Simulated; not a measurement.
## Cu: the effect of functional

Cu:

```xyz
4
Lattice="2.5308 0.0000 0.0000 -1.2654 2.1917 0.0000 0.0000 0.0000 8.2618" Properties=species:S:1:pos:R:3 pbc="T T T"
Cu    1.2654    0.7306    6.1964
Cu    0.0000    0.0000    4.1309
Cu    0.0000    1.4611    2.0655
Cu    0.0000    0.0000    0.0000
```

This isn't the form of Cu at room conditions, which is fcc.

Alike in all runs:

* Program: an electronic-structure code
* Task: band structure
* Potentials or basis: all-electron LAPW, scalar-relativistic
* Cutoff: 279 eV (chosen from the basis error)
* Basis error allowed: 0.002 eV/atom
* k mesh: 12 × 12 × 4
* Occupations: fermi-dirac, width 0.05 eV
* Spin: no spin polarisation

```csv
functional,pressure (GPa)
PBEsol,?
LDA,-8.3
r2SCAN,-0.2
```

What does the run with functional PBEsol give?

Pressure -1.9 GPa.

Run times: 3 timed runs behind this (inputs of 4 atoms) needed 28 to 32 s of wall time each, on 2 threads of Arm Neoverse V2. The hosts were shared, so the times are rough. The program was a development build.
